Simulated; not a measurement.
Runs of the program on NiPt. Symmetry: P4/mmm, No. 123, tetragonal system. Conventional cell: a = 2.710 Å, b = 2.710 Å, c = 3.578 Å, α = 90.00°, β = 90.00°, γ = 90.00°. Pt (site symmetry 4/mmm) is surrounded by 8 Ni at 2.62 Å and 4 Pt at 2.71 Å. Ni (site symmetry 4/mmm) is surrounded by 8 Pt at 2.62 Å and 4 Ni at 2.71 Å. The cell comes from a database or a generator and needn't be the stable form of this composition.

```csv
task,spin,fixed moment (μB),k mesh,points for each segment of the path,pressure (GPa),moment (μB)
single point,"collinear, ferromagnetic start",0.8,8 × 8 × 6,-,-6.1,0.80
single point,"collinear, ferromagnetic start",1.2,8 × 8 × 6,-,-5.1,1.20
single point,"collinear, ferromagnetic start",1.0,8 × 8 × 6,-,-5.7,1.00
single point,"collinear, program default start",0.0,8 × 8 × 6,-,(a),0.00
band structure,"non-collinear, ferromagnetic start, SOC",-,10 × 10 × 8,14,(b),0.95
```

Alike in all rows: level PBEsol; potentials or basis built-in PAW; cell as given; cutoff (eV) 420; smearing fermi-dirac 0.05 eV.

Task: Fill in the values left out.

Result: (a) -7.2; (b) -5.9.

Caveats: the PAW data sets come from PBE, with cores solved anew for the run's functional, which leaves a small shift of forces and pressure; the thresholds are loose for stress; the total moment is fixed, so each spin has its own Fermi level (some runs).

Wall-clock times with 2 atoms in the input: PBEsol single point (4 runs), 1.6 to 3.7 s each; PBEsol band structure with spin-orbit coupling, 65 s. They ran on 2 threads of Arm Neoverse V1. The times give a sense of scale, and aren't a controlled comparison. The hosts were shared, so the times are rough. The program was a development build.
